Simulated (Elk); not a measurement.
# Band structure of MnPd

```yaml
crystal:
  lattice:
    - [3.11013, 0.00000, 0.00000]
    - [0.00000, 3.11013, 0.00000]
    - [0.00000, 0.00000, 3.11013]
  atoms:
    - { symbol: Mn, position: [0.00000, 0.00000, 0.00000] }
    - { symbol: Pd, position: [0.50000, 0.50000, 0.50000] }
```

Atoms are numbered in the order listed.

Conventional cell: a = 3.110 Å, b = 3.110 Å, c = 3.110 Å, α = 90.00°, β = 90.00°, γ = 90.00°. Around Mn (atom 1) lie 8 Pd at 2.69 Å. Around Pd (atom 2) lie 8 Mn at 2.69 Å.

Structure from Materials Project entry mp-1902 (possibly hypothetical), not relaxed further.

Runs of this kind can end on a higher state of the open shell or of the magnetic order, so this needn't be the ground state of the method.

Level of theory: DFT, PBE, all-electron APW+lo, Dirac cores, scalar-relativistic bands in Elk 11.2.3 with local patches.

Numerical set-up: a Γ-centred 9×9×9 k mesh, Fermi–Dirac smearing of 0.0272 eV, R·Kmax = 8 on the mean sphere radius, lmax = 10, spin-polarised from start moments Mn1 up, ending with a cell moment of 4.34 μB; no run of a second program bears this one out, and levels, gaps and moments can depend on Elk's basis and start.

Points in fractions of the reciprocal vectors of this cell: Γ (0, 0, 0), X (0, 0.5, 0), M (0.5, 0.5, 0), R (0.5, 0.5, 0.5). The path joins them by straight lines in the order Γ–X–M–Γ–R–X–R–M; legs that retrace an earlier one aren't tabulated. Energies are in eV from the Fermi level.

(1) List the spin-down levels at M between -14 and 8 eV.

(2) List the spin-up levels at X between -14 and 8 eV.

(3) List the spin-down levels at R between -14 and 8 eV.

(4) What is the band gap?

Answers

(1) -5.12, -4.47, -3.38 (×2), -1.32, 0.00, 0.37 (×2), 1.48, 2.30 (×2), 2.43, 7.01, 7.45.

(2) -5.15, -4.65, -4.06, -3.33, -3.13 (×2), -2.50 (×2), -2.25, -1.96, -0.80, -0.37.

(3) -4.25 (×3), -1.28 (×2), -0.88 (×3), 2.47 (×2).

(4) none: bands cross the Fermi level, a metal.

Run time: the Elk run behind this (2 atoms in its input) took 2.1 min on one thread (processor not recorded).
